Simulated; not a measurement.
The system is BaCo2As2.

```
CELL_PARAMETERS angstrom
-2.00097 2.00097 6.19561
2.00097 -2.00097 6.19561
2.00097 2.00097 -6.19561
ATOMIC_POSITIONS crystal
Ba 0.00000 0.00000 0.00000
As 0.34292 0.34292 0.00000
As 0.65708 0.65708 0.00000
Co 0.25000 0.75000 0.50000
Co 0.75000 0.25000 0.50000
```

The cell is a database's computed one.

```yaml
Program: an electronic-structure code
Task: relaxation of cell and atoms
Functional: PBE
Dispersion: D3(BJ)
Potentials_or_basis: built-in PAW
Cutoff: "420 eV (not typed: the program's choice for these potentials)"
k_mesh: 9 × 9 × 9
Occupations: fermi-dirac, width 0.05 eV
Spin: collinear spin, ferromagnetic start
Starting_moments: "[0.0, 0.0, 0.0, 2.0, 2.0] μB"
```

At the start: volume 19.85 Å³/atom.

How do energy, volume and symmetry change on relaxing?

It ends after 8 steps and the volume is 18.94 Å³/atom (-4.6 %); space group I4/mmm (No. 139, to 0.05 Å); moment 0.78 μB per cell.

The path:
| step | energy change (eV) | largest force (eV/Å) | volume (Å³) |
| --- | --- | --- | --- |
| 1 | 0.0000 | 0.5383 | 99.23 |
| 2 | -0.0618 | 0.0990 | 93.51 |
| 3 | -0.0736 | 0.0369 | 94.94 |
| 4 | -0.0777 | 0.0315 | 95.10 |
| 5 | -0.0795 | 0.0662 | 94.64 |
| 6 | -0.0798 | 0.0225 | 94.79 |
| 7 | -0.0800 | 0.0042 | 94.69 |
| 8 | -0.0789 | 0.0042 | 94.69 |

Final structure:
```xyz
5
Lattice="-1.9434 1.9434 6.2676 1.9434 -1.9434 6.2676 1.9434 1.9434 -6.2676" Properties=species:S:1:pos:R:3 pbc="T T T"
Ba    0.0000    0.0000    0.0000
As    0.0000    0.0000    4.3835
As    0.0000    0.0000    8.1516
Co    1.9434    0.0000    3.1338
Co    0.0000    1.9434    3.1338
```

Caveat: the plane-wave basis is chosen anew once the cell has moved, so the energies of steps on either side of that aren't comparable.

Cost: the PBE+D3(BJ) cell relaxation behind this (5 atoms in its input) needed 3.1 min (wall time) on 2 threads of Intel Xeon Platinum 8175M (Skylake/Cascade Lake), with a peak memory of 0.83 GiB. Launch command: `dft run input.yaml --threads 2 --pin off --max-ram 5632MiB --backend cpu --events-out ev --progress --plain --runs-dir out`. The host was shared, so the time is rough. The program was a development build.
